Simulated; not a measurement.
Runs of the program on TiNi. It takes space group Pm-3m (No. 221, cubic). The conventional cell has a = 2.988 Å, b = 2.988 Å, c = 2.988 Å, α = 90.00°, β = 90.00°, γ = 90.00°. Ni (site symmetry m-3m) has 8 Ti at 2.59 Å as nearest neighbours. Ti (site symmetry m-3m) is surrounded by 8 Ni at 2.59 Å. The cell comes from a database or a generator and needn't be the stable form of this composition.

```csv
task,level,cell,smearing,gap on the mesh (eV),pressure (GPa),moment (μB),relaxed volume (Å³/atom)
relaxation of cell and atoms,BLYP+D3(BJ),relaxed,fermi-dirac 0.05 eV,-,0.0,0.00,(a)
single point,PBE,as given,gaussian 0.028 eV,none,3.9,0.35,-
relaxation of cell and atoms,BLYP+D4,relaxed,fermi-dirac 0.05 eV,none,0.0,0.00,13.53
single point,PBE,as given,gaussian 0.027 eV,none,3.9,0.35,-
```

Alike in all rows: potentials or basis built-in PAW; spin collinear, ferromagnetic start; k mesh 9 × 9 × 9; cutoff (eV) 420.

Task: Fill in the values left out.

Result: (a) 12.78.

Caveats: the plane-wave basis is chosen anew once the cell has moved, so the energies of steps on either side of that aren't comparable (some runs); the PAW data sets come from PBE, with cores solved anew for the run's functional, which leaves a small shift of forces and pressure (some runs); the starting moments weren't kept (some runs); pairwise dispersion overbinds metals, which lowers pressure and volume (some runs).

A gap of «none» marks a metal or a gap under the smearing width.

Wall time of the runs with 2 atoms in the input: PBE single point (2 runs), 1.1 to 1.3 s each; BLYP+D3(BJ) cell relaxation, 3.7 s; BLYP+D4 cell relaxation, 4.2 s. They ran on 2 threads of Intel Xeon 6975P-C (Granite Rapids). Launch command: `dft run input.yaml --threads 2 --pin off --max-ram 5632MiB --backend cpu --events-out ev --progress --plain --runs-dir out`. This isn't a like-for-like benchmark. The hosts were shared with other jobs. The program was a development build.
